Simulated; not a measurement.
# Cost of a DFT run on LiZnSO₄F

```yaml
crystal:
  lattice:
    - [7.564825, 0.0, 0.0]
    - [0.0, 6.375048, 0.0]
    - [0.0, 0.0, 7.579213]
  atoms:
    - { symbol: Li, position: [0.0, 0.0, 0.0] }
    - { symbol: Li, position: [0.5, 0.5, 0.5] }
    - { symbol: Li, position: [0.0, 0.5, 0.0] }
    - { symbol: Li, position: [0.5, 0.0, 0.5] }
    - { symbol: Zn, position: [0.141894, 0.25, 0.294472] }
    - { symbol: Zn, position: [0.641894, 0.25, 0.205528] }
    - { symbol: Zn, position: [0.858106, 0.75, 0.705528] }
    - { symbol: Zn, position: [0.358106, 0.75, 0.794472] }
    - { symbol: S, position: [0.368326, 0.25, 0.85851] }
    - { symbol: S, position: [0.868326, 0.25, 0.64149] }
    - { symbol: S, position: [0.631674, 0.75, 0.14149] }
    - { symbol: S, position: [0.131674, 0.75, 0.35851] }
    - { symbol: O, position: [0.131832, 0.563118, 0.238664] }
    - { symbol: O, position: [0.631832, 0.936882, 0.261336] }
    - { symbol: O, position: [0.868168, 0.063118, 0.761336] }
    - { symbol: O, position: [0.368168, 0.436882, 0.738664] }
    - { symbol: O, position: [0.868168, 0.436882, 0.761336] }
    - { symbol: O, position: [0.368168, 0.063118, 0.738664] }
    - { symbol: O, position: [0.131832, 0.936882, 0.238664] }
    - { symbol: O, position: [0.631832, 0.563118, 0.261336] }
    - { symbol: O, position: [0.206674, 0.25, 0.970377] }
    - { symbol: O, position: [0.706674, 0.25, 0.529623] }
    - { symbol: O, position: [0.793326, 0.75, 0.029623] }
    - { symbol: O, position: [0.293326, 0.75, 0.470377] }
    - { symbol: O, position: [0.030391, 0.25, 0.534142] }
    - { symbol: O, position: [0.530391, 0.25, 0.965858] }
    - { symbol: O, position: [0.969609, 0.75, 0.465858] }
    - { symbol: O, position: [0.469609, 0.75, 0.034142] }
    - { symbol: F, position: [0.400526, 0.25, 0.363821] }
    - { symbol: F, position: [0.900526, 0.25, 0.136179] }
    - { symbol: F, position: [0.599474, 0.75, 0.636179] }
    - { symbol: F, position: [0.099474, 0.75, 0.863821] }
kpoints:
  mp_grid: { grid: [3, 3, 3] }
scf:
  occupations: { method: fermi_dirac, width: 0.02 }
hamiltonian:
  xc: pbe
  pseudopotentials: { kind: paw }
output:
  forces: true
  stress: true
  populations: true
  efg:
    quadrupole_moments_barn: { Li: -0.0401, Zn: 0.122, S: -0.0694, O: -0.02558 }
    contact_densities: true
```

```sh
dft run input.yaml --threads 1 --pin off --max-ram 2560MiB --backend cpu --events-out ev --progress --plain --runs-dir out
```

It runs on 1 thread of Arm Neoverse V2 (aarch64; 8 cores open to the job, memory cap 2.5 GiB, no GPU), a shared host with a load of 0.8 a core.

Task: Estimate the wall time and the peak memory.

Result: About 53 s of wall time (53 s of CPU time) and 0.85 GiB. The run holds 208 valence electrons in 136 bands, about 7193 plane waves a k-point and 8 irreducible k-points, and took 8 SCF iterations. Times on a shared host vary by tens of per cent.
